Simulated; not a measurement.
# SrH4N2: a single-point run

Aim: the field gradients at the nuclei of SrH4N2, from a sound single-point run.

Computed with an electronic-structure code (Kohn-Sham DFT, with the functional, basis and potentials that each input names (as first typed), unless a step's input says otherwise).

1 further run of the same task is left out (it didn't finish).

## Step 1: The starting structure

Symmetry: I4_1/amd, No. 141, tetragonal system. The conventional cell has a = 5.451 Å, b = 5.451 Å, c = 10.910 Å, α = 90.00°, β = 90.00°, γ = 90.00°. Around Sr (site symmetry -4m2) lie 6 N at 2.62 to 2.73 Å and 8 H at 2.91 Å. Around H (site symmetry m) lie 1 N at 1.09 Å. N (site symmetry 2mm) is surrounded by 2 H at 1.09 Å.

As a file:

```xyz
14
Lattice="-2.7255 2.7255 5.4550 2.7255 -2.7255 5.4550 2.7255 2.7255 -5.4550" Properties=species:S:1:pos:R:3 pbc="T T T"
Sr    0.0000    0.0000    0.0000
Sr    0.0000    2.7255    2.7275
H     0.0000    0.8722    7.6370
H     1.8533    0.0000    4.9095
H     2.7255    1.8533    2.1820
H     0.8722    2.7255   -0.5455
H     0.0000    1.8533    6.0005
H     1.8533    2.7255   -2.1820
H     2.7255    0.8722    0.5455
H     0.8722    0.0000    3.2730
N     0.0000    0.0000    2.6184
N     0.0000    2.7255    5.3459
N     0.0000    2.7255    0.1091
N     0.0000    0.0000    8.2916
```

## Step 2: Input and run

input.yaml

```yaml
crystal:
  lattice:
    - [-2.7255, 2.7255, 5.455]
    - [2.7255, -2.7255, 5.455]
    - [2.7255, 2.7255, -5.455]
  atoms:
    - { symbol: Sr, position: [0.0, 0.0, 0.0] }
    - { symbol: Sr, position: [0.75, 0.25, 0.5] }
    - { symbol: H, position: [0.86, 0.7, 0.16] }
    - { symbol: H, position: [0.45, 0.79, 0.34] }
    - { symbol: H, position: [0.54, 0.7, 0.84] }
    - { symbol: H, position: [0.45, 0.11, 0.66] }
    - { symbol: H, position: [0.89, 0.55, 0.34] }
    - { symbol: H, position: [0.3, 0.14, 0.84] }
    - { symbol: H, position: [0.21, 0.55, 0.66] }
    - { symbol: H, position: [0.3, 0.46, 0.16] }
    - { symbol: "N", position: [0.24, 0.24, 0.0] }
    - { symbol: "N", position: [0.99, 0.49, 0.5] }
    - { symbol: "N", position: [0.51, 0.01, 0.5] }
    - { symbol: "N", position: [0.76, 0.76, 0.0] }
kpoints:
  mp_grid: { grid: [7, 7, 7] }
scf:
  occupations: { method: fermi_dirac, width: 0.02 }
  max_iter: 100
hamiltonian:
  xc: pbe
  pseudopotentials: { kind: paw }
  hubbard: { sites: [{ species: Sr, l: p, u_eff: 20.0 }] }
output:
  forces: true
  stress: true
  populations: true
  efg:
    quadrupole_moments_barn: { Sr: 0.305, H: 0.00285783, "N": 0.02044 }
    contact_densities: true
```

Started as:

```bash
$ dft run input.yaml --threads 1 --pin off --max-ram 2560MiB --backend cpu --events-out ev --progress --plain --runs-dir out
```

Q: Will this input give a usable result? If not, why, and what should change?

The program finished normally, with warnings (gradients without spin orbit). It gives a largest force of 2.5 eV/Å, which is large; a structure far from rest gives such values too, whatever the setting.

Look at the input: hamiltonian.hubbard.sites is [{species: Sr, l: p, u_eff: 20.0}]. The Hubbard parameter is far from any physical value.

Run again and compare: delete hamiltonian.hubbard.sites.

Run times: of two timed runs behind this (inputs of 14 atoms), the shorter took 18 s of wall time and the longer 24 s, on one thread of Arm Neoverse V2. The hosts were shared with other jobs. The program was a development build.
